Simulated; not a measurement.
Input file:

```yaml
crystal:
  lattice:
    - [3.2842019595, 0.0, 0.0]
    - [-1.6421009797, 2.8442023281, 0.0]
    - [0.0, 0.0, 30.9232413719]
  atoms:
    - { symbol: Sc, position: [0.3333333333, 0.6666666667, 0.4605818297] }
    - { symbol: C, position: [0.0, 0.0, 0.5] }
    - { symbol: Sc, position: [0.6666666667, 0.3333333333, 0.5394181703] }
  periodic: [true, true, false]
basis:
  ecutwfc: 500
kpoints:
  mp_grid: { grid: [15, 15, 1] }
  band_path:
    path:
      - [0, 0, 0]
      - [0.5, 0, 0]
      - [0.3333333333333, 0.3333333333333, 0]
      - [0, 0, 0]
    npoints: 8
hamiltonian:
  xc: r2scan
scf:
  occupations: { method: gaussian, width: 0.1 }
output:
  forces: true
  stress: true
  eigenvalues: true
  populations: true
  write_density: true
  write_potential: true
  elf: true
  volumetric_format: npy
```

Run as
```bash
dft run input.yaml --threads 1 --pin off --max-ram 3072MiB --backend cpu --events-out ev --progress --plain --runs-dir out
```

Theory: DFT r2SCAN, scalar-relativistic, plane waves, PAW.

Abridged output (final results; tables in files aren't shown):

```
SCF 1 converged in 9 iterations: F = -4533.182401 eV  dr2 = 2.01e-8
WARN: The output density's exchange-correlation potential varies sharply where the density is thin. Do not read a vacuum level from v_tot or v_xc, or from such a field of the output density. On a cell that repeats whose density bears no net charge and no dipole along the vacuum's axis use v_es (v_loc + v_h of the components); under efield.dipole_correction with no amplitude use v_es + v_field, which holds any external_charges[].barrier, or the levels of the report's work_function block, which leave it out; under a non-zero efield.amplitude the vacuum is tilted and has no level; on a cell that repeats and bears such a dipole with no correction it is tilted too, and efield.dipole_correction wi ...
SCF converged after 9 iterations
Free energy (F): -4533.182401 eV
Harris-Foulkes:  -4533.182401 eV  (|F-HF|=5.15e-8)
Internal energy: -4533.167797 eV  (E = F + TS)
E sigma→0 (E₀):  -4533.175099 eV
Entropy (-TS):   -0.014605 eV (-4.868 meV/atom)
Fermi energy:    -4.280638 eV
--- Per-component energies (eV) ---
  E_band       = -704.709353
  E_kinetic    = 612.638962
  E_local      = -43093.775452  (includes V_loc(G=0)·N_el)
  E_nonlocal   = 189.463343
  E_hartree    = 21081.837569
  E_xc         = -248.583094
  E_vxc        = -349.982069  (∫ρ·V_xc dr)
  E_paw        = -2028.429941  (= ΣΔE_a)
  E_vpaw       = -249.084273  (= ΣTr[D̂ρ^β])
  E_aug_tail   = 0.000014  (compensation charges beyond the density's cutoff)
  E_vtau       = 22.356602  (kinetic-family band-sum trace: ∫τ·v_τ [+ j·A + Jᵃ·Aᵃ] dr)
  E_ewald      = 18954.182559
  E_core_change = -0.501757  (= ΣΔE_core)
  E_smearing   = -0.014605  (= −TS)
--- Forces (eV/Å), atoms counted from 1 ---
  atom   1  Sc     0.00000000     0.00000000    -0.00619637
  atom   2  C      0.00000000     0.00000000     0.00000000
  atom   3  Sc     0.00000000     0.00000000     0.00619637
--- 2D stress c σ (N/m, compression-positive) ---
        1.246034       0.000000       0.000000
        0.000000       1.246034       0.000000
        0.000000       0.000000       0.000000
  P = ½ c Tr σ = 1.2460 N/m
--- Band table (eV; the first three rows and the last of 27) ---
  k-point 0: bands = ["-55.7440", "-55.6807", "-33.6610", "-33.2937", "-33.2289", "-33.2289", "-33.1839", "-33.1839", "-15.3907", "-8.9861", "-6.1212", "-6.1212", "-5.5380", "-4.7241", "-2.8452", "-2.5247", "-2.5247"]
  k-point 1: bands = ["-55.7416", "-55.6795", "-33.6569", "-33.3006", "-33.2389", "-33.2346", "-33.1965", "-33.1850", "-15.3443", "-8.8945", "-6.3499", "-6.1108", "-5.3602", "-4.6930", "-2.8185", "-2.6656", "-2.4620"]
  k-point 2: bands = ["-55.7347", "-55.6763", "-33.6456", "-33.3295", "-33.2585", "-33.2496", "-33.2305", "-33.1889", "-15.2131", "-8.6323", "-6.7635", "-6.0872", "-5.0839", "-4.5935", "-3.0750", "-2.6980", "-2.2871"]
  k-point 26: bands = ["-55.6655", "-55.6655", "-33.5441", "-33.5319", "-33.5319", "-33.3814", "-33.3034", "-33.3034", "-14.2066", "-7.4564", "-7.4564", "-6.6392", "-3.6900", "-3.6900", "-3.5999", "-2.3839", "-1.2444"]
--- Löwdin populations: 3 sites ---
  site symbol q [e]
     0     Sc     10.3672
     1      C      5.0381
     2     Sc     10.3672
  spilling = 0.008753 (of n_electrons = 26.000000)
```

Self-consistency was reached.

Time and hardware: the r2SCAN single point behind this (3 atoms in its input) needed 20 s on one thread (processor not recorded). The program was a development build.
